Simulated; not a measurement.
The following input was run with an electronic-structure code.

```yaml
crystal:
  lattice:
    - [6.3931260411, 0.0, 0.0]
    - [0.0, 5.20857103, 0.0]
    - [0.0, 0.0, 28.9924746615]
  atoms:
    - { symbol: Ga, position: [0.5, 0.0008110332, 0.3264225814] }
    - { symbol: Ga, position: [0.0, 0.0008110332, 0.3264225814] }
    - { symbol: "N", position: [0.5, 0.6241889668, 0.3264225814] }
    - { symbol: "N", position: [0.0, 0.6241889668, 0.3264225814] }
    - { symbol: Ga, position: [0.75, 0.5008110332, 0.3582504357] }
    - { symbol: Ga, position: [0.25, 0.5008110332, 0.3582504357] }
    - { symbol: "N", position: [0.75, 0.1241889668, 0.3582504357] }
    - { symbol: "N", position: [0.25, 0.1241889668, 0.3582504357] }
    - { symbol: Ga, position: [0.75, 0.0008110332, 0.4219061444] }
    - { symbol: Ga, position: [0.25, 0.0008110332, 0.4219061444] }
    - { symbol: "N", position: [0.75, 0.6241889668, 0.4219061444] }
    - { symbol: "N", position: [0.25, 0.6241889668, 0.4219061444] }
    - { symbol: Ga, position: [0.0, 0.5002330046, 0.4543723266] }
    - { symbol: Ga, position: [0.5, 0.5002330046, 0.4543723266] }
    - { symbol: "N", position: [0.0, 0.1236829326, 0.4542977962] }
    - { symbol: "N", position: [0.5, 0.1236829326, 0.4542977962] }
    - { symbol: Ga, position: [0.0, -0.00311765, 0.5171640858] }
    - { symbol: Ga, position: [0.5, -0.00311765, 0.5171640858] }
    - { symbol: "N", position: [0.0, 0.6231023062, 0.5177739109] }
    - { symbol: "N", position: [0.5, 0.6231023062, 0.5177739109] }
    - { symbol: Ga, position: [0.25, 0.5111328669, 0.5523220675] }
    - { symbol: Ga, position: [0.75, 0.5111328669, 0.5523220675] }
    - { symbol: "N", position: [0.25, 0.1298430055, 0.548086835] }
    - { symbol: "N", position: [0.75, 0.1298430055, 0.548086835] }
    - { symbol: H, position: [0.5, 0.0972893001, 0.274742359] }
    - { symbol: H, position: [0.0, 0.0972893001, 0.274742359] }
    - { symbol: H, position: [0.5, 0.5572659345, 0.293218433] }
    - { symbol: H, position: [0.0, 0.5572659345, 0.293218433] }
    - { symbol: H, position: [0.25, 0.603508958, 0.6038677748] }
    - { symbol: H, position: [0.75, 0.603508958, 0.6038677748] }
    - { symbol: H, position: [0.25, 0.0594108357, 0.5811340769] }
    - { symbol: H, position: [0.75, 0.0594108357, 0.5811340769] }
    - { symbol: "N", position: [0.6360684143, 0.2651658643, 0.696446971] }
    - { symbol: H, position: [0.75, 0.3314598969, 0.6735410271] }
    - { symbol: H, position: [0.4955040391, 0.3523735924, 0.6868789709] }
    - { symbol: H, position: [0.6750270729, 0.3376211657, 0.7289174659] }
basis:
  ecutwfc: 420
kpoints:
  mp_grid: { grid: [3, 3, 1] }
hamiltonian:
  xc: pbe
  dispersion: d3bj
scf:
  occupations: { method: gaussian, width: 0.05 }
output:
  forces: true
  eigenvalues: true
relax:
  adjacent_minimum: "off"
  f_tol: 0.04
  max_steps: 100
  constraints: [{ sites: [0, 1, 2, 3, 4, 5, 6, 7, 8, 9, 10, 11] }]
efield:
  axis: 3
  dipole_correction: true
  ramp_width: 0.04
```

Run as
```bash
dft run input.yaml --threads 4 --pin off --max-ram 10240MiB --backend cpu --events-out ev --progress --plain --runs-dir out
```

Level of theory: DFT PBE+D3(BJ), scalar-relativistic, plane waves, PAW.

Abridged output:

```
Pseudopotentials: kind: paw
Pseudopotential: Ga, paw, valence charge 13, recommended cutoff 420 eV (normal)
Pseudopotential: N, paw, valence charge 5, recommended cutoff 420 eV (normal)
Pseudopotential: H, paw, valence charge 1, recommended cutoff 420 eV (normal)
Functional definition: PBE
Crystal: 36 atoms, lattice volume = 965.422 Å³
Basis set: ecut = 420 eV, 18933 PW (Γ), exchange–correlation on 90×72×400 points (8 copies of the dense FFT grid, shifted against one another)
Bands: 152, of which v1, the nominal top of the filled ones, is band 116 counted from 1 (115 counted from 0)
Symmetry: 1 space group operations
Space group: P1 (ITA 1), of the structure as read, at distance tolerance 9.9e-5 Å
k-points: 5 of 9 (time reversal used)
Initial density: superposition of atomic densities (neutral atoms: chi_scale 0, normalization atom), corrected by the library's trained network
Initial wavefunctions: pseudopotential atomic-orbital guess
Functional: x = pbe(κ = 0.804, μ = 0.21951497), c = pbe(β = 0.06672455)
SCF iter   1: F=—  HF=-50579.776279 eV  |F-HF|=—  |Δ(HF+E_count)|=         —  Δρ=1.70e-3  dr2=8.12e-2  ethr=1.77e-3  p=0.123 e·Å  D=2.31e-2 V/Å  ΔV_dip=-0.67 eV  dr2_dipole=2.38e-3  V_vac-E_F(+/−)=3.74/4.41 eV  ⟨swp⟩=6.2  Hψ=3176  notcnv=0  defer=97
efield: sawtooth ramp at fractional position 0.9818 (placed from the atoms, in the widest stretch of the axis that holds none; the zero of the levels goes with the place), width 0.0400; the density the first Hamiltonian is built on has a dipole p = 0.123 e·Å; the dipole correction subtracts the counter field D = 2.31e-2 V/Å, which shifts the + side's vacuum level by -0.67 eV against the − side's; the planar-averaged density in the ramp window peaks in size at 1.0e-5 e/Å³
SCF iter   2: F=—  HF=-50579.765558 eV  |F-HF|=—  |Δ(HF+E_count)|=   1.07e-2  Δρ=9.24e-4  dr2=7.61e-3  ethr=3.50e-5  p=0.073 e·Å  D=1.36e-2 V/Å  ΔV_dip=-0.40 eV  dr2_dipole=5.75e-5  V_vac-E_F(+/−)=4.18/4.57 eV  ⟨swp⟩=2.0  Hψ=1457  notcnv=0  defer=153
SCF iter   3: F=—  HF=-50579.765535 eV  |F-HF|=—  |Δ(HF+E_count)|=   2.30e-5  Δρ=3.41e-4  dr2=1.57e-3  ethr=3.28e-6  p=0.063 e·Å  D=1.18e-2 V/Å  ΔV_dip=-0.34 eV  dr2_dipole=3.29e-5  V_vac-E_F(+/−)=4.23/4.57 eV  ⟨swp⟩=2.0  Hψ=1171  notcnv=0  defer=153
SCF iter   4: F=—  HF=-50579.766204 eV  |F-HF|=—  |Δ(HF+E_count)|=   6.70e-4  Δρ=2.23e-4  dr2=5.60e-4  ethr=6.78e-7  p=0.057 e·Å  D=1.07e-2 V/Å  ΔV_dip=-0.31 eV  dr2_dipole=1.90e-5  V_vac-E_F(+/−)=4.27/4.57 eV  ⟨swp⟩=2.0  Hψ=1244  notcnv=0  defer=153
SCF iter   5: F=—  HF=-50579.766374 eV  |F-HF|=—  |Δ(HF+E_count)|=   1.69e-4  Δρ=5.97e-5  dr2=3.55e-5  ethr=2.41e-7  p=0.051 e·Å  D=9.54e-3 V/Å  ΔV_dip=-0.28 eV  dr2_dipole=3.09e-7  V_vac-E_F(+/−)=4.30/4.58 eV  ⟨swp⟩=2.0  Hψ=1199  notcnv=0  defer=153
SCF iter   6: F=-50579.766408 eV  HF=-50579.766407 eV  |F-HF|=1.58e-6  |Δ(HF+E_count)|=   3.31e-5  Δρ=2.01e-5  dr2=3.65e-6  ethr=1.53e-8  p=0.050 e·Å  D=9.29e-3 V/Å  ΔV_dip=-0.27 eV  dr2_dipole=2.89e-9  V_vac-E_F(+/−)=4.31/4.58 eV  ⟨swp⟩=19.2  Hψ=4615  notcnv=0
SCF 1 converged in 6 iterations: F = -50579.766408 eV  dr2 = 3.65e-6
relax step   1: F+E_penalty+E_count = -50579.76640824 eV  Δ(F+E_penalty+E_count) = +0.000e0 eV  max|allowed force component| = 8.792e-1 eV/Å  Δτ_max = 0.0000 Å  (6 SCF iters, dr2 threshold 4.00e-5 eV, accepted)
Initial density: handed on by an earlier stage of this run
Initial wavefunctions: those handed on with the density
SCF iter   1: F=—  HF=-50579.851296 eV  |F-HF|=—  |Δ(HF+E_count)|=         —  Δρ=7.03e-3  dr2=2.31e-1  ethr=9.75e-5  p=0.050 e·Å  D=9.29e-3 V/Å  ΔV_dip=-0.27 eV  dr2_dipole=1.51e-3  V_vac-E_F(+/−)=4.31/4.58 eV  ⟨swp⟩=2.0  Hψ=3177  notcnv=0  defer=146
efield: sawtooth ramp at fractional position 0.9818 (handed on by an earlier solve), width 0.0400; the density the first Hamiltonian is built on has a dipole p = 0.050 e·Å; the dipole correction subtracts the counter field D = 9.29e-3 V/Å, which shifts the + side's vacuum level by -0.27 eV against the − side's; the planar-averaged density in the ramp window peaks in size at 5.2e-6 e/Å³
SCF iter   2: F=—  HF=-50579.808746 eV  |F-HF|=—  |Δ(HF+E_count)|=   4.26e-2  Δρ=3.10e-3  dr2=3.47e-2  ethr=9.75e-5  p=0.104 e·Å  D=1.95e-2 V/Å  ΔV_dip=-0.57 eV  dr2_dipole=8.35e-10  V_vac-E_F(+/−)=4.03/4.60 eV  ⟨swp⟩=3.0  Hψ=1217  notcnv=0  defer=146
SCF iter   3: F=—  HF=-50579.809943 eV  |F-HF|=—  |Δ(HF+E_count)|=   1.20e-3  Δρ=5.79e-4  dr2=1.93e-3  ethr=1.50e-5  p=0.100 e·Å  D=1.88e-2 V/Å  ΔV_dip=-0.54 eV  dr2_dipole=1.96e-5  V_vac-E_F(+/−)=4.02/4.57 eV  ⟨swp⟩=3.0  Hψ=1401  notcnv=0  defer=148
SCF iter   4: F=—  HF=-50579.810288 eV  |F-HF|=—  |Δ(HF+E_count)|=   3.45e-4  Δρ=2.24e-4  dr2=4.60e-4  ethr=8.30e-7  p=0.101 e·Å  D=1.89e-2 V/Å  ΔV_dip=-0.55 eV  dr2_dipole=2.85e-5  V_vac-E_F(+/−)=4.04/4.59 eV  ⟨swp⟩=3.0  Hψ=1201  notcnv=0  defer=148
SCF iter   5: F=-50579.810238 eV  HF=-50579.810242 eV  |F-HF|=4.47e-6  |Δ(HF+E_count)|=   4.58e-5  Δρ=4.36e-5  dr2=1.68e-5  ethr=2.08e-8  p=0.096 e·Å  D=1.79e-2 V/Å  ΔV_dip=-0.52 eV  dr2_dipole=5.55e-7  V_vac-E_F(+/−)=4.06/4.58 eV  ⟨swp⟩=14.8  Hψ=4932  notcnv=0
SCF 2 converged in 5 iterations: F = -50579.810238 eV  dr2 = 1.68e-5
relax step   2: F+E_penalty+E_count = -50579.81023796 eV  Δ(F+E_penalty+E_count) = -4.383e-2 eV  max|allowed force component| = 7.494e-1 eV/Å  Δτ_max = 0.1914 Å  (5 SCF iters, dr2 threshold 4.83e-5 eV, accepted)
SCF iter   1: F=—  HF=-50579.928153 eV  |F-HF|=—  |Δ(HF+E_count)|=         —  Δρ=1.00e-2  dr2=4.73e-1  ethr=1.68e-3  p=0.096 e·Å  D=1.79e-2 V/Å  ΔV_dip=-0.52 eV  dr2_dipole=1.18e-3  V_vac-E_F(+/−)=4.06/4.58 eV  ⟨swp⟩=4.2  Hψ=2373  notcnv=0  defer=128
efield: sawtooth ramp at fractional position 0.9818 (handed on by an earlier solve), width 0.0400; the density the first Hamiltonian is built on has a dipole p = 0.096 e·Å; the dipole correction subtracts the counter field D = 1.79e-2 V/Å, which shifts the + side's vacuum level by -0.52 eV against the − side's; the planar-averaged density in the ramp window peaks in size at 6.3e-6 e/Å³
SCF iter   2: F=—  HF=-50579.834611 eV  |F-HF|=—  |Δ(HF+E_count)|=   9.35e-2  Δρ=4.48e-3  dr2=7.11e-2  ethr=2.04e-4  p=0.142 e·Å  D=2.66e-2 V/Å  ΔV_dip=-0.77 eV  dr2_dipole=4.35e-5  V_vac-E_F(+/−)=3.82/4.59 eV  ⟨swp⟩=2.8  Hψ=1511  notcnv=0  defer=144
SCF iter   3: F=—  HF=-50579.836018 eV  |F-HF|=—  |Δ(HF+E_count)|=   1.41e-3  Δρ=8.24e-4  dr2=3.66e-3  ethr=3.06e-5  p=0.116 e·Å  D=2.17e-2 V/Å  ΔV_dip=-0.63 eV  dr2_dipole=7.45e-6  V_vac-E_F(+/−)=3.94/4.56 eV  ⟨swp⟩=3.0  Hψ=1311  notcnv=0  defer=144
   ...
relax step  30: F+E_penalty+E_count = -50580.00523024 eV  Δ(F+E_penalty+E_count) = +5.148e-4 eV  max|allowed force component| = 2.479e-1 eV/Å  Δτ_max = 0.0899 Å  (9 SCF iters, rejected (line search))
SCF iter   1: F=—  HF=-50580.008452 eV  |F-HF|=—  |Δ(HF+E_count)|=         —  Δρ=2.49e-3  dr2=2.32e-2  ethr=7.31e-5  p=0.274 e·Å  D=5.13e-2 V/Å  ΔV_dip=-1.49 eV  dr2_dipole=7.80e-7  V_vac-E_F(+/−)=3.12/4.60 eV  ⟨swp⟩=4.0  Hψ=2190  notcnv=0  defer=147
efield: sawtooth ramp at fractional position 0.9818 (handed on by an earlier solve), width 0.0400; the density the first Hamiltonian is built on has a dipole p = 0.274 e·Å; the dipole correction subtracts the counter field D = 5.13e-2 V/Å, which shifts the + side's vacuum level by -1.49 eV against the − side's; the planar-averaged density in the ramp window peaks in size at 5.3e-6 e/Å³
SCF iter   2: F=—  HF=-50580.006103 eV  |F-HF|=—  |Δ(HF+E_count)|=   2.35e-3  Δρ=1.21e-3  dr2=4.61e-3  ethr=1.00e-5  p=0.273 e·Å  D=5.12e-2 V/Å  ΔV_dip=-1.49 eV  dr2_dipole=5.26e-8  V_vac-E_F(+/−)=3.12/4.60 eV  ⟨swp⟩=2.0  Hψ=1454  notcnv=0  defer=147
SCF iter   3: F=—  HF=-50580.006489 eV  |F-HF|=—  |Δ(HF+E_count)|=   3.85e-4  Δρ=2.75e-4  dr2=5.22e-4  ethr=1.99e-6  p=0.272 e·Å  D=5.10e-2 V/Å  ΔV_dip=-1.48 eV  dr2_dipole=2.74e-7  V_vac-E_F(+/−)=3.12/4.60 eV  ⟨swp⟩=2.6  Hψ=1166  notcnv=0  defer=147
SCF iter   4: F=—  HF=-50580.006417 eV  |F-HF|=—  |Δ(HF+E_count)|=   7.18e-5  Δρ=5.72e-5  dr2=2.06e-5  ethr=2.25e-7  p=0.272 e·Å  D=5.10e-2 V/Å  ΔV_dip=-1.48 eV  dr2_dipole=4.47e-9  V_vac-E_F(+/−)=3.12/4.60 eV  ⟨swp⟩=3.0  Hψ=1181  notcnv=0  defer=147
SCF iter   5: F=—  HF=-50580.006300 eV  |F-HF|=—  |Δ(HF+E_count)|=   1.17e-4  Δρ=1.98e-5  dr2=3.92e-6  ethr=8.86e-9  p=0.272 e·Å  D=5.10e-2 V/Å  ΔV_dip=-1.48 eV  dr2_dipole=2.13e-9  V_vac-E_F(+/−)=3.12/4.60 eV  ⟨swp⟩=2.0  Hψ=1251  notcnv=0  defer=147
SCF iter   6: F=—  HF=-50580.006300 eV  |F-HF|=—  |Δ(HF+E_count)|=   3.46e-7  Δρ=6.41e-6  dr2=3.30e-7  ethr=1.69e-9  p=0.272 e·Å  D=5.10e-2 V/Å  ΔV_dip=-1.48 eV  dr2_dipole=1.49e-13  V_vac-E_F(+/−)=3.13/4.60 eV  ⟨swp⟩=2.2  Hψ=1194  notcnv=0  defer=147
SCF iter   7: F=-50580.006300 eV  HF=-50580.006300 eV  |F-HF|=1.60e-8  |Δ(HF+E_count)|=   1.94e-7  Δρ=2.08e-6  dr2=4.30e-8  ethr=4.31e-11  p=0.272 e·Å  D=5.10e-2 V/Å  ΔV_dip=-1.48 eV  dr2_dipole=1.60e-11  V_vac-E_F(+/−)=3.12/4.60 eV  ⟨swp⟩=15.2  Hψ=4117  notcnv=0
SCF 31 converged in 7 iterations: F = -50580.006300 eV  dr2 = 4.30e-8
relax step  31: F+E_penalty+E_count = -50580.00629995 eV  Δ(F+E_penalty+E_count) = -5.549e-4 eV  max|allowed force component| = 1.903e-2 eV/Å  Δτ_max = 0.0450 Å  (7 SCF iters, accepted)
SCF converged after 7 iterations
Free energy (F): -50580.006300 eV
Harris-Foulkes:  -50580.006300 eV  (|F-HF|=1.60e-8)
Internal energy: -50580.006300 eV  (E = F + TS)
E sigma→0 (E₀):  -50580.006300 eV
Fermi energy:    0.716555 eV
Dipole field:    D = 0.050954 V/Å  (p = 0.271855 e·Å, saw-weighted, corrected)
Work function:   Φ+ = 3.1250 eV   Φ− = 4.6023 eV
Levels:          The Fermi level and band energies are counted from a zero that moves with the ramp; work functions are not
--- Per-component energies (eV) ---
  E_band       = -2392.981081
  E_kinetic    = 3246.300010
  E_local      = -356671.152196  (includes V_loc(G=0)·N_el)
  E_nonlocal   = 5750.484627
  E_hartree    = 176169.025911
  E_xc         = -1701.092765
  E_vxc        = -1808.251577  (∫ρ·V_xc dr)
  E_paw        = -25573.572382  (= ΣΔE_a)
  E_vpaw       = -5267.711965  (= ΣTr[D̂ρ^β])
  E_aug_tail   = -0.013105  (compensation charges beyond the density's cutoff)
  E_efield     = 0.006926  (sawtooth field / dipole correction)
  E_vefield    = 19.312345  (∫n·V_field dr)
  E_ewald      = 148205.245308
  E_disp       = -5.238633  (pairwise vdW)
  E_smearing   =  0.000000  (= −TS)
--- Forces (eV/Å), atoms counted from 1 ---
  atom   1  Ga    -0.00064924     0.58730964    -0.94623172
  atom   2  Ga     0.00081090     0.58909974    -0.95087975
  atom   3  N      0.00106377    -0.04867469     0.53747388
  atom   4  N     -0.00075905    -0.04965603     0.53937860
  atom   5  Ga    -0.00022889    -0.52117732    -0.00085854
  atom   6  Ga     0.00160998    -0.51997663     0.00191444
  atom   7  N      0.00802960    -0.14032596     0.64543611
  atom   8  N     -0.01015300    -0.14059668     0.64310625
  atom   9  Ga     0.03093976     0.16856163    -0.08727814
  atom  10  Ga    -0.03918625     0.15944420    -0.08001224
  atom  11  N      0.01176448    -0.04321691    -0.13772267
  atom  12  N      0.00071839    -0.04507427    -0.15759468
  atom  13  Ga     0.00098598    -0.00031643    -0.00469796
  atom  14  Ga     0.00081101     0.00146450     0.00033822
  atom  15  N     -0.00515071     0.00049230    -0.00045689
  atom  16  N      0.00115333     0.00156711    -0.00110175
  atom  17  Ga     0.00941783     0.00180925     0.00171392
  atom  18  Ga    -0.01175891     0.00019473     0.00408728
  atom  19  N      0.00003012    -0.00235378     0.00545282
  atom  20  N      0.00578515     0.00137556    -0.00179295
  atom  21  Ga    -0.00042029    -0.00063570     0.00571063
  atom  22  Ga    -0.00459964     0.00072356    -0.00353363
  atom  23  N     -0.00413844    -0.01081668    -0.00935631
  atom  24  N      0.00505439    -0.00359658     0.00081385
  atom  25  H     -0.00010766    -0.00004725    -0.00005452
  atom  26  H      0.00009975    -0.00005649    -0.00002211
  atom  27  H     -0.00000644    -0.00009918     0.00003912
  atom  28  H      0.00013159     0.00004467    -0.00003458
  atom  29  H     -0.01276905     0.01606499    -0.01124266
  atom  30  H      0.00175180     0.00495386     0.00414335
  atom  31  H      0.00501538     0.00627369    -0.00127419
  atom  32  H     -0.00165651     0.00307046    -0.00346405
  atom  33  N      0.01903338    -0.00566312     0.01224183
  atom  34  H     -0.00746303    -0.01175933     0.00134541
  atom  35  H     -0.00180232     0.00513014    -0.00391534
  atom  36  H     -0.00333549    -0.00355037    -0.00167454
--- Band table (eV; the first three rows and the last of 5) ---
  k-point 0: bands = ["-17.0423", "-16.6009", "-16.4892", "-16.1585", "-16.1067", "-15.9927", "-15.5979", "-15.5821", "-15.5745", "-15.5338", "-15.4806", "-15.4273", "-15.3461", "-14.0834", "-14.0445", "-14.0439", "-14.0429", "-14.0344", "-14.0282", "-14.0113", "-14.0051", "-14.0025", "-13.9970", "-13.9942", "-13.9726", "-13.9594", "-13.9481", "-13.9347", "-13.9339", "-13.9028", "-13.8965", "-13.8849", "-13.8695", "-13.8638", "-13.8535", "-13.8390", "-13.8374", "-13.8282", "-13.8226", "-13.8197", "-13.8008", "-13.7960", "-13.7942", "-13.7654", "-13.7536", "-13.7496", "-13.7405", "-13.7304", "-13.7256", "-13.7215", "-13.6996", "-13.6975", "-13.6891", "-13.6744", "-13.6324", "-13.6165", "-13.5 ...
  k-point 1: bands = ["-17.0373", "-16.4529", "-16.3865", "-16.1289", "-16.0683", "-15.8660", "-15.6373", "-15.5346", "-15.5283", "-15.5241", "-15.4622", "-15.4170", "-15.3176", "-14.0823", "-14.0473", "-14.0353", "-14.0327", "-14.0312", "-14.0152", "-14.0141", "-14.0054", "-13.9943", "-13.9804", "-13.9772", "-13.9747", "-13.9711", "-13.9616", "-13.9346", "-13.9328", "-13.9231", "-13.9153", "-13.8835", "-13.8779", "-13.8702", "-13.8665", "-13.8427", "-13.8391", "-13.8273", "-13.8088", "-13.8014", "-13.7894", "-13.7889", "-13.7774", "-13.7693", "-13.7597", "-13.7548", "-13.7430", "-13.7360", "-13.7203", "-13.7088", "-13.7061", "-13.6863", "-13.6826", "-13.6758", "-13.6289", "-13.6211", "-13.5 ...
  k-point 2: bands = ["-17.0394", "-16.4689", "-16.3944", "-16.2428", "-16.1861", "-15.9168", "-15.7380", "-15.5381", "-15.5322", "-15.5206", "-15.4578", "-15.4465", "-15.3786", "-14.0710", "-14.0569", "-14.0402", "-14.0312", "-14.0294", "-14.0051", "-13.9988", "-13.9961", "-13.9775", "-13.9687", "-13.9632", "-13.9551", "-13.9516", "-13.9329", "-13.9263", "-13.9207", "-13.9165", "-13.9101", "-13.8895", "-13.8742", "-13.8658", "-13.8640", "-13.8542", "-13.8470", "-13.8462", "-13.8295", "-13.8178", "-13.8134", "-13.8056", "-13.7924", "-13.7727", "-13.7571", "-13.7554", "-13.7468", "-13.7389", "-13.7306", "-13.7239", "-13.7078", "-13.7049", "-13.6961", "-13.6863", "-13.6390", "-13.6231", "-13.5 ...
  k-point 4: bands = ["-17.0355", "-16.3578", "-16.3085", "-16.1955", "-16.1280", "-15.7884", "-15.6300", "-15.5793", "-15.5121", "-15.5074", "-15.4483", "-15.4240", "-15.3514", "-14.0704", "-14.0327", "-14.0245", "-14.0183", "-14.0107", "-14.0068", "-14.0051", "-13.9940", "-13.9900", "-13.9779", "-13.9729", "-13.9679", "-13.9587", "-13.9452", "-13.9368", "-13.9298", "-13.9174", "-13.9066", "-13.8977", "-13.8923", "-13.8759", "-13.8613", "-13.8523", "-13.8439", "-13.8336", "-13.8173", "-13.8112", "-13.8076", "-13.7913", "-13.7867", "-13.7777", "-13.7688", "-13.7557", "-13.7476", "-13.7363", "-13.7328", "-13.7198", "-13.7158", "-13.7082", "-13.6718", "-13.6664", "-13.6371", "-13.6081", "-13.5 ...
--- Relaxed structure (31 steps of the walk, 27 accepted, 0 SCFs on fresh bases) ---
  F+E_penalty+E_count = -50580.00629995 eV   max|allowed force component| = 1.903e-2 eV/Å
  atoms:
    - { symbol: Ga, position: [0.5, 0.00081103, 0.3264225814] }
    - { symbol: Ga, position: [0.0, 0.00081103, 0.3264225814] }
    - { symbol: N, position: [0.5, 0.62418896, 0.3264225814] }
    - { symbol: N, position: [0.0, 0.62418896, 0.3264225814] }
    - { symbol: Ga, position: [0.75, 0.50081103, 0.3582504357] }
    - { symbol: Ga, position: [0.25, 0.50081103, 0.3582504357] }
    - { symbol: N, position: [0.75, 0.12418896, 0.3582504357] }
    - { symbol: N, position: [0.25, 0.12418896, 0.3582504357] }
    - { symbol: Ga, position: [0.75, 0.00081103, 0.4219061444] }
    - { symbol: Ga, position: [0.25, 0.00081103, 0.4219061444] }
    - { symbol: N, position: [0.75, 0.62418896, 0.4219061444] }
    - { symbol: N, position: [0.25, 0.62418896, 0.4219061444] }
    - { symbol: Ga, position: [9.99748011e-5, 0.49973516, 0.45432673] }
    - { symbol: Ga, position: [0.50002760, 0.50026208, 0.45431121] }
    - { symbol: N, position: [-2.29342198e-5, 0.12316251, 0.45440963] }
    - { symbol: N, position: [0.49987627, 0.12392017, 0.45402798] }
    - { symbol: Ga, position: [-0.00092817, -0.00347143, 0.51750380] }
    - { symbol: Ga, position: [0.50061951, -0.00204698, 0.51691726] }
    - { symbol: N, position: [0.00077519, 0.62271100, 0.51781983] }
    - { symbol: N, position: [0.50022742, 0.62377641, 0.51785488] }
    - { symbol: Ga, position: [0.25054734, 0.50896309, 0.55176159] }
    - { symbol: Ga, position: [0.75049268, 0.50967028, 0.55202635] }
    - { symbol: N, position: [0.25013455, 0.12885166, 0.54769761] }
    - { symbol: N, position: [0.74958947, 0.13008529, 0.54767838] }
    - { symbol: H, position: [0.50001661, 0.09693051, 0.27474813] }
    - { symbol: H, position: [-3.84813377e-5, 0.09683093, 0.27473866] }
    - { symbol: H, position: [0.50002516, 0.55723274, 0.29320940] }
    - { symbol: H, position: [-1.86236228e-5, 0.55720601, 0.29321121] }
    - { symbol: H, position: [0.25161063, 0.59331795, 0.60425839] }
    - { symbol: H, position: [0.75481127, 0.60204349, 0.60370983] }
    - { symbol: H, position: [0.25701375, 0.05914894, 0.58075225] }
    - { symbol: H, position: [0.73571898, 0.06719975, 0.58121505] }
    - { symbol: N, position: [0.53538563, 0.16405658, 0.64726368] }
    - { symbol: H, position: [0.66534323, 0.24785878, 0.66119356] }
    - { symbol: H, position: [0.42985684, 0.31016249, 0.64303546] }
    - { symbol: H, position: [0.47618538, 0.04146505, 0.67144198] }
```

The relaxation met its thresholds.

The run took 17 min on 4 threads of Arm Neoverse V1, with other jobs on the host, peak memory 3.2 GiB.